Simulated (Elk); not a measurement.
An Elk run on GdIn with settings drawn from a wide range, so not all are converged; totals and levels move with the basis, and no second program has checked them. All numbers below come from DFT, AM05, all-electron APW+lo, Dirac cores, scalar-relativistic bands (Elk 11.2.3 with local patches). Elk's input is in atomic units.

Command: `OMP_NUM_THREADS=1 elk`

```
tasks
  0
  110
  115
  15

xctype
  30

rgkmax
  8

gmaxvr
  14

lmaxapw
  6

lmaxo
  6

lmaxi
  2

nrmtscf
  1.5

nempty
  8

epspot
  1e-07

epsengy
  0.0001

maxscl
  60

swidth
  0.004

stype
  3

lradstp
  2

mixtype
  3

hmaxvr
  4

nxlo
  2

reducebf
  0.5

spinpol
  .true.

tforce
  .true.

lorbcnd
  .true.

sppath
  './'

avec
  7.27480348256 0.00000000000 0.00000000000
  0.00000000000 7.27480348256 0.00000000000
  0.00000000000 0.00000000000 7.27480348256

atoms
  2
  'Gd.in'
  1
  0.000000000000 0.000000000000 0.000000000000   0.000 0.000 -1.000
  'In.in'
  1
  0.500000000000 0.500000000000 0.500000000000   0.000 0.000 0.000

ngridk
  7 7 7
```

Muffin-tin radii in the species files: Gd 2.52, In 2.34 bohr.

Structure from Materials Project entry mp-21005 (possibly hypothetical), not relaxed further. The listed cell was then made from it by scaling, straining or moving an atom.

What does the run give?

It refused before any iteration.
```
Error(init0): requested spin-polarised run with spin-unpolarised
 exchange-correlation functional
```

Run time: the Elk run behind this (2 atoms in its input) lasted 0.01 s of wall time on one thread (processor not recorded).
